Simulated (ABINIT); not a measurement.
The system is Hf3Ge.

```
CELL_PARAMETERS angstrom
-2.09397 2.09397 4.63807
2.09397 -2.09397 4.63807
2.09397 2.09397 -4.63807
ATOMIC_POSITIONS crystal
Hf 0.50000 0.50000 0.00000
Hf 0.25000 0.75000 0.50000
Hf 0.75000 0.25000 0.50000
Ge 0.00000 0.00000 0.00000
```

The cell comes from a database or a generator and needn't be the stable form of this composition.

| Quantity | Value |
| --- | --- |
| Program | ABINIT 10.8.3 (patched build) |
| Task | relaxation of cell and atoms |
| Functional | LDA |
| Potentials or basis | JTH PAW LDA v2.0 |
| Cutoff | 599 eV |
| k mesh | 6 × 6 × 6 |
| Occupations | fermi-dirac, width 0.05 eV |
| Spin | no spin polarisation |

At the start: pressure -8.3 GPa; volume 20.34 Å³/atom.

Q: Where does the relaxation end?

A: Over 5 steps the energy falls by 40.0 meV/atom and the volume is 18.88 Å³/atom (-7.2 %); space group I4/mmm (No. 139, to 0.05 Å).

Step by step:
```csv
step,energy change (eV),largest force (eV/Å),pressure (GPa),volume (Å³)
1,0.0000,0.0000,-8.30,81.35
2,-0.0898,0.0000,-5.71,79.30
3,-0.1595,0.0000,0.46,75.23
4,-0.1600,0.0000,-0.02,75.51
5,-0.1600,0.0000,-0.03,75.51
```

Final structure:
```
CELL_PARAMETERS angstrom
-2.04449 2.04449 4.51618
2.04449 -2.04449 4.51618
2.04449 2.04449 -4.51618
ATOMIC_POSITIONS crystal
Hf 0.50000 0.50000 0.00000
Hf 0.25000 0.75000 0.50000
Hf 0.75000 0.25000 0.50000
Ge 0.00000 0.00000 0.00000
```

The LDA cell relaxation behind this (4 atoms in its input) took 3.8 min (wall time) on 4 MPI ranks of Arm Neoverse V2. Command: `mpirun --bind-to none -np 4 abinit run.abi > log 2>&1`. The host was shared with other jobs, which can slow a run.
